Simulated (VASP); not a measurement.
Wanted: the native input for a VASP 6.6.1 run.

```
Task                   : relaxation of cell and atoms
Functional             : PBE
Potentials or basis    : VASP PAW PBE potentials, release 64 (Dy, Al)
Cutoff                 : 600 eV
k mesh                 : 6 × 6 × 6
Occupations            : fermi-dirac, width 0.05 eV
Spin                   : collinear spin, ferromagnetic start
Starting moments       : [5.0, 0.0] μB
Further INCAR settings : ALGO = Normal; EDIFF = 1e-07; IBRION = 2; EDIFFG = -0.01; NSW = 40; ISIF = 3
```

The structure of DyAl lies in POSCAR:

```
DyAl
1.0
    3.5835634000      0.0000000000      0.0000000000
    0.0000000000      3.5835634000      0.0000000000
    0.0000000000      0.0000000000      3.5835634000
Dy Al
1 1
Direct
    0.5000000000      0.5000000000      0.5000000000
    0.0000000000      0.0000000000      0.0000000000
```

The cell comes from a database or a generator and needn't be the stable form of this composition.

These files were run (other wordings do the same):

INCAR

```
PREC = Accurate ; ENCUT = 600
EDIFF = 1E-7 ; ISMEAR = -1
SIGMA = 0.05 ; LREAL = F
LASPH = T ; NELM = 150
ALGO = Normal ; ISIF = 3
LWAVE = F ; LCHARG = F
ISPIN = 2 ; MAGMOM = 5 0
LORBIT = 11 ; LMAXMIX = 6
GGA = PE ; IBRION = 2
NSW = 40 ; EDIFFG = -0.01
```

KPOINTS

```
Automatic mesh
0
Gamma
  6 6 6
```

Potentials or basis: VASP PAW PBE potentials, release 64 (Dy, Al).

Launch:

```console
$ cat potpaw_PBE.64/Dy/POTCAR potpaw_PBE.64/Al/POTCAR > POTCAR
$ mpirun -np 1 vasp_std > vasp.out
```

Results of the run:

* Relaxed volume: 23.72 Å³/atom
* Relaxed cell: a = 3.620 Å, b = 3.620 Å, c = 3.620 Å, α = 90.00°, β = 90.00°, γ = 90.00°
* Space group after relaxing (to 0.05 Å): Pm-3m (No. 221)
* Energy gained by relaxing: 3.4 meV/atom
* Ionic steps: 3
* Pressure after relaxing: 0.0 GPa
* Band gap on the k mesh: none (metal or under the smearing width)
* Net moment: 4.72 μB per cell
* Site moments: Dy +4.63; Al -0.02 μB
* Valence electrons inside the program's atomic spheres: Dy 17.76; Al 0.79

Caveat: the magnetic or orbital state may not be the lowest; spin-orbit coupling is left out, which moves the levels of the heavy elements; without U or exact exchange the f levels are misplaced, which can close gaps and shift moments and volumes.

Run time: 5 min on 1 thread of Intel(R) Xeon(R) Platinum 8559C (Emerald Rapids), on a shared host, peak memory 0.22 GiB.
